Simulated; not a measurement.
TiSe2:

```
CELL_PARAMETERS angstrom
3.53600 0.00000 0.00000
-1.76800 3.06227 0.00000
0.00000 0.00000 6.00400
ATOMIC_POSITIONS crystal
Se 0.66667 0.33333 0.74480
Se 0.33333 0.66667 0.25520
Ti 0.00000 0.00000 0.00000
```

Base run:

| Quantity | Value |
| --- | --- |
| Program | unnamed code |
| Functional | PBE |
| Potentials or basis | built-in PAW |
| Cutoff | 420 eV (not typed: the program's choice for these potentials) |
| k mesh | 9 × 9 × 5 |
| Occupations | gaussian, width 0.012 eV |
| Spin | no spin polarisation |

Its results: band gap on the k mesh none (metal or under the smearing width); pressure 1.4 GPa; largest force 0.073 eV/Å.

**Question.** The run is repeated on the same cell with these changes: functional from PBE to r2SCAN; cutoff from 420 eV (not typed: the program's choice for these potentials) to 500 eV (not typed: the program's choice for these potentials); occupations from gaussian, width 0.012 eV to fermi-dirac, width 0.05 eV. What comes out?

**Answer.** Band gap on the k mesh none (metal or under the smearing width); pressure 0.9 GPa; largest force 0.157 eV/Å.

Caveats: this functional lacks dispersion, which binds the layers, so the pressure and a relaxed spacing across them are unreliable (some runs); the PAW data sets come from PBE, with cores solved anew for the run's functional, which leaves a small shift of forces and pressure (some runs).

Wall times with 3 atoms in the input: PBE single point, 3.8 s; r2SCAN band structure, 17 s. They ran on 2 threads of Intel Xeon at 2.5 GHz (Skylake/Cascade Lake). Launch command: `dft run input.yaml --threads 2 --pin off --max-ram 5632MiB --backend cpu --events-out ev --progress --plain --runs-dir out`. This isn't a like-for-like benchmark. The hosts were shared, and the program was a development build.
